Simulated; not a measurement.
# InSb: strain and displacement

```
In Sb
1.0
     0.00000    3.23910    3.23910
     3.23910    0.00000    3.23910
     3.23910    3.23910    0.00000
In Sb
1 1
Direct
  0.00000 0.00000 0.00000
  0.75000 0.75000 0.75000
```

Atoms are numbered in the order listed.

The cell is COD entry 9008853, as deposited and not checked against the literature; nothing was relaxed.

No spin–orbit coupling, which matters for the heavy atoms here.

Theory: DFT, LDA, all-electron LAPW, scalar-relativistic.

Settings: a Γ-centred 10×10×10 k mesh, Fermi–Dirac smearing of 0.03 eV, basis error target 0.25 meV/atom, no spin polarisation.

The unchanged cell is at -0.58 GPa.

In a metal, stresses and small energies carry noise from the k mesh.

x, y and z are the Cartesian axes of the cell as listed; fractional coordinates follow a strain, and an engineering shear is twice the off-diagonal strain component.

**Question.** With this change (equal xy, yz and zx engineering shear strains of -3 %), what becomes of the energy and stress and forces?

**Answer.** Energy change +14 meV/atom; stress change (xx, yy, zz, yz, xz, xy) 0.20, 0.20, 0.20, 1.54, 1.54, 1.54 GPa, compression positive; change of the force on Sb2 (-0.257, -0.257, -0.257) eV/Å.

**Question.** With this change (equal xy, yz and zx engineering shear strains of -1 %), what becomes of the energy and stress and forces?

**Answer.** Energy change +2 meV/atom; stress change (xx, yy, zz, yz, xz, xy) 0.02, 0.02, 0.02, 0.48, 0.48, 0.48 GPa, compression positive; change of the force on Sb2 (-0.077, -0.077, -0.077) eV/Å.

**Question.** With this change (equal xy, yz and zx engineering shear strains of +2 %), what becomes of the energy and stress and forces?

**Answer.** Energy change +6 meV/atom; stress change (xx, yy, zz, yz, xz, xy) 0.08, 0.08, 0.08, -0.90, -0.90, -0.90 GPa, compression positive; change of the force on Sb2 (0.129, 0.129, 0.129) eV/Å.

**Question.** With this change (equal xy, yz and zx engineering shear strains of -2 %), what becomes of the energy and stress and forces?

**Answer.** Energy change +6 meV/atom; stress change (xx, yy, zz, yz, xz, xy) 0.09, 0.09, 0.09, 1.00, 1.00, 1.00 GPa, compression positive; change of the force on Sb2 (-0.162, -0.162, -0.162) eV/Å.

**Question.** With this change (equal xy, yz and zx engineering shear strains of +1 %), what becomes of the energy and stress and forces?

**Answer.** Energy change +1 meV/atom; stress change (xx, yy, zz, yz, xz, xy) 0.02, 0.02, 0.02, -0.46, -0.46, -0.46 GPa, compression positive; change of the force on Sb2 (0.068, 0.068, 0.068) eV/Å.

**Question.** With this change (equal xy, yz and zx engineering shear strains of +3 %), what becomes of the energy and stress and forces?

**Answer.** Energy change +13 meV/atom; stress change (xx, yy, zz, yz, xz, xy) 0.19, 0.19, 0.19, -1.31, -1.31, -1.31 GPa, compression positive; change of the force on Sb2 (0.182, 0.182, 0.182) eV/Å.

Time and hardware: 7 timed runs behind this (inputs of 2 atoms) took 80 to 90 s of wall time each (median 82 s), on one thread of Arm Neoverse V1 or Arm Neoverse V2. Launch command: `dft run input.yaml --threads 1 --pin off --max-ram 3072MiB --backend cpu --events-out ev --progress --plain --runs-dir out`. The hosts were shared, so the times are rough. The program was a development build.
